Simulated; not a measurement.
**CrB₂: what changed settings do**

All trials start from this input:

```yaml
crystal:
  lattice:
    - [2.9700019705, 0.0, 0.0]
    - [-1.4850009853, 2.5720971558, 0.0]
    - [0.0, 0.0, 3.07]
  atoms:
    - { symbol: Cr, position: [0.0, 0.0, 0.0], spin: 3.0 }
    - { symbol: B, position: [0.3333333333, 0.6666666667, 0.5] }
    - { symbol: B, position: [0.6666666667, 0.3333333333, 0.5] }
basis:
  ecutwfc: 420
kpoints:
  mp_grid: { grid: [6, 6, 6] }
hamiltonian:
  xc: pbe
scf:
  occupations: { method: gaussian, width: 0.1 }
  lower_state_search: "off"
output:
  forces: true
  stress: true
  eigenvalues: true
  populations: true
magnetization:
  spin_polarized: true
```

Command:

```bash
dft run input.yaml --threads 1 --pin off --max-ram 1331MiB --backend cpu --events-out ev --progress --plain --runs-dir out
```

The run converges in 15 SCF iterations on 28 irreducible k-points: pressure -3.79 GPa, no gap, cell moment 1.33 μB.

Settings here are deliberately varied, not converged. Each trial's input is given as a difference from the reference's; energies are extrapolated to zero smearing where there is one, and pressure is positive in compression.

Trial 1:

```diff
 crystal:
   atoms:
-    - { symbol: Cr, position: [0.0, 0.0, 0.0], spin: 3.0 }
+    - { symbol: Cr, position: [0.0, 0.0, 0.0], spin: 1.37 }
 basis:
+  ecutrho_ratio: 5
 hamiltonian:
-  xc: pbe
+  xc: blyp
```

The run converges in 17 SCF iterations on 28 irreducible k-points: pressure 4.32 GPa, no gap, cell moment 1.34 μB.

Trial 2:

```diff
 crystal:
   atoms:
-    - { symbol: Cr, position: [0.0, 0.0, 0.0], spin: 3.0 }
+    - { symbol: Cr, position: [0.0, 0.0, 0.0], spin: 1.37 }
 basis:
-  ecutwfc: 420
+  ecutwfc: 330
```

The run converges in 18 SCF iterations on 28 irreducible k-points: energy 34.0 meV per atom above the reference, pressure -3.33 GPa, no gap, cell moment 1.32 μB. It warns that the cutoff lies under the recommended one, 420 eV for these potentials.

Trial 3:

```diff
 crystal:
   atoms:
-    - { symbol: Cr, position: [0.0, 0.0, 0.0], spin: 3.0 }
+    - { symbol: Cr, position: [0.0, 0.0, 0.0], spin: 1.37 }
 basis:
-  ecutwfc: 420
+  ecutwfc: 300
 scf:
-  occupations: { method: gaussian, width: 0.1 }
+  occupations: { method: tetrahedron }
 output:
+  dos: { method: smearing }
```

The run converges in 17 SCF iterations on 28 irreducible k-points: energy 110 meV per atom above the reference, pressure -2.54 GPa, no gap, cell moment 1.31 μB. It warns that the printed bands weren't solved further after the SCF; that the cutoff lies under the recommended one, 420 eV for these potentials; that the state wasn't tested for a lower one; that forces and stress under tetrahedra may miss the energy's slope.

Trial 4:

```diff
 crystal:
   atoms:
-    - { symbol: Cr, position: [0.0, 0.0, 0.0], spin: 3.0 }
+    - { symbol: Cr, position: [0.0, 0.0, 0.0] }
 basis:
+  ecutrho_ratio: 6
 scf:
-  lower_state_search: "off"
 output:
-  populations: true
-magnetization:
-  spin_polarized: true
```

The run converges in 6 SCF iterations on 28 irreducible k-points: energy 30.5 meV per atom above the reference, pressure -8.73 GPa, no gap.

Trial 5 (volume scaled):

```diff
 crystal:
   lattice:
-    - [2.9700019705, 0.0, 0.0]
-    - [-1.4850009853, 2.5720971558, 0.0]
-    - [0.0, 0.0, 3.07]
+    - [3.0565551537, 0.0, 0.0]
+    - [-1.5282775769, 2.6470544111, 0.0]
+    - [0.0, 0.0, 3.1594673724]
   atoms:
-    - { symbol: Cr, position: [0.0, 0.0, 0.0], spin: 3.0 }
+    - { symbol: Cr, position: [0.0, 0.0, 0.0], spin: 1.37 }
 basis:
+  ecutrho_ratio: 3
 scf:
-  occupations: { method: gaussian, width: 0.1 }
+  occupations: { method: gaussian, width: "0.02 Ry" }
 output:
-  forces: true
-  stress: true
+  forces: false
+  stress: false
```

The run converges in 15 SCF iterations on 28 irreducible k-points: energy 55.4 meV per atom above the reference, no gap, cell moment 1.64 μB. It warns that the density cutoff lies under the recommended one.

Trial 6:

```diff
 crystal:
   atoms:
-    - { symbol: Cr, position: [0.0, 0.0, 0.0], spin: 3.0 }
+    - { symbol: Cr, position: [0.0, 0.0, 0.0], spin: 1.37 }
 basis:
-  ecutwfc: 420
+  ecutwfc: "9 Ha"
 hamiltonian:
+  dispersion: d4
```

The run converges in 16 SCF iterations on 28 irreducible k-points: pressure -14.11 GPa (unreliable at so low a cutoff), no gap, cell moment 1.23 μB. It warns that the cutoff lies under the recommended one, 420 eV for these potentials.

Trial 7:

```diff
 crystal:
   atoms:
-    - { symbol: Cr, position: [0.0, 0.0, 0.0], spin: 3.0 }
+    - { symbol: Cr, position: [0.0, 0.0, 0.0], spin: 1.37 }
 scf:
-  occupations: { method: gaussian, width: 0.1 }
+  occupations: { method: tetrahedron_uncorrected }
```

The run converges in 17 SCF iterations on 28 irreducible k-points: energy 30.9 meV per atom above the reference, pressure -3.28 GPa, no gap, cell moment 1.27 μB. It warns that the printed bands weren't solved further after the SCF.

Trial 8 (origin moved):

```diff
 crystal:
   atoms:
-    - { symbol: Cr, position: [0.0, 0.0, 0.0], spin: 3.0 }
-    - { symbol: B, position: [0.3333333333, 0.6666666667, 0.5] }
-    - { symbol: B, position: [0.6666666667, 0.3333333333, 0.5] }
+    - { symbol: Cr, position: [0.33, 0.534, 0.893], spin: 1.37 }
+    - { symbol: B, position: [0.6633333333, 1.2006666667, 1.393] }
+    - { symbol: B, position: [0.9966666667, 0.8673333333, 1.393] }
 hamiltonian:
-  xc: pbe
+  xc: rpbe
 scf:
-  occupations: { method: gaussian, width: 0.1 }
+  occupations: { method: tetrahedron }
```

The run converges in 18 SCF iterations on 28 irreducible k-points: pressure 3.25 GPa, no gap, cell moment 1.57 μB. It warns that the printed bands weren't solved further after the SCF; that the state wasn't tested for a lower one; that forces and stress under tetrahedra may miss the energy's slope.

Trial 9:

```diff
 crystal:
   atoms:
-    - { symbol: Cr, position: [0.0, 0.0, 0.0], spin: 3.0 }
+    - { symbol: Cr, position: [0.0, 0.0, 0.0], spin: 1.37 }
 hamiltonian:
-  xc: pbe
+  xc: blyp
 scf:
-  occupations: { method: gaussian, width: 0.1 }
+  occupations: { method: methfessel_paxton }
+  max_iter: 300
```

The run converges in 20 SCF iterations on 28 irreducible k-points: pressure 4.37 GPa, no gap, cell moment 1.35 μB. It warns that the state wasn't tested for a lower one.

Trial 10:

```diff
 crystal:
   atoms:
-    - { symbol: Cr, position: [0.0, 0.0, 0.0], spin: 3.0 }
+    - { symbol: Cr, position: [0.0, 0.0, 0.0], spin: 1.37 }
 basis:
-  ecutwfc: 420
+  ecutwfc: "17 Ha"
```

The run converges in 19 SCF iterations on 28 irreducible k-points: energy 1.11 meV per atom below the reference, pressure -3.80 GPa, no gap, cell moment 1.33 μB.

Wall-clock times with 3 atoms in the input: PBE single point (7 runs), 1.9 to 8 s each; PBE+D4 single point, 6 s; RPBE single point, 6.5 s; BLYP single point (2 runs), 7 to 8.3 s each. They ran on one thread (processor not recorded). This isn't a like-for-like benchmark. The program was a development build.
